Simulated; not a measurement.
Input and command of a plane-wave DFT calculation:

```yaml
crystal:
  lattice:
    - [-8.2961773305, 0.0, 0.0]
    - [-4.1480886652, -7.1847003225, 0.0]
    - [-4.1480886652, -2.3949001075, 6.7805695651]
  atoms:
    - { symbol: Na, position: [0.2458259062, 0.2458259062, 0.7625222814] }
    - { symbol: Na, position: [0.7458259062, 0.2458259062, 0.7625222814] }
    - { symbol: Na, position: [0.2458259062, 0.7458259062, 0.7625222814] }
    - { symbol: Na, position: [0.7458259062, 0.7458259062, 0.7625222814] }
    - { symbol: Na, position: [0.7541740938, 0.7541740938, 0.2374777186] }
    - { symbol: Na, position: [0.2541740938, 0.7541740938, 0.2374777186] }
    - { symbol: Na, position: [0.7541740938, 0.2541740938, 0.2374777186] }
    - { symbol: Na, position: [0.2541740938, 0.2541740938, 0.2374777186] }
    - { symbol: Br, position: [0.0, 0.0, 0.5] }
    - { symbol: Br, position: [0.5, 1.0, 0.5] }
    - { symbol: Br, position: [1.0, 0.5, 0.5] }
    - { symbol: Br, position: [0.5, 0.5, 0.5] }
    - { symbol: Cl, position: [-0.25, 0.5, 0.0] }
    - { symbol: Cl, position: [0.5, 0.0, 0.0] }
    - { symbol: Cl, position: [0.0, 0.0, 0.0] }
total_charge: 1
basis:
  ecutwfc: 420
kpoints:
  mp_grid: { grid: [3, 3, 4] }
hamiltonian:
  xc: pbe
scf:
  occupations: { method: gaussian, width: 0.05 }
output:
  forces: true
  stress: true
  eigenvalues: true
  write_density: true
  write_potential: true
  elf: true
  volumetric_format: npy
relax:
  adjacent_minimum: "off"
  f_tol: 0.02
  max_steps: 60
  escape_saddle: false
```

```bash
dft run input.yaml --threads 4 --pin off --max-ram 9216MiB --backend cpu --events-out ev --progress --plain --runs-dir out
```

Processor: AMD EPYC 9R45 (Zen 5), 4 threads, on a host shared with other jobs.

Question: Estimate time, memory and problem size.

Answer: About 23 s on 4 threads of AMD EPYC 9R45 (Zen 5) (shared host), peak memory 1.3 GiB. It solves 75 bands at 19 k points (the mesh reduced by the symmetry that the task leaves, which can be less than the crystal's) with about 7823 plane waves, in 34 SCF iterations over 7 ionic steps.
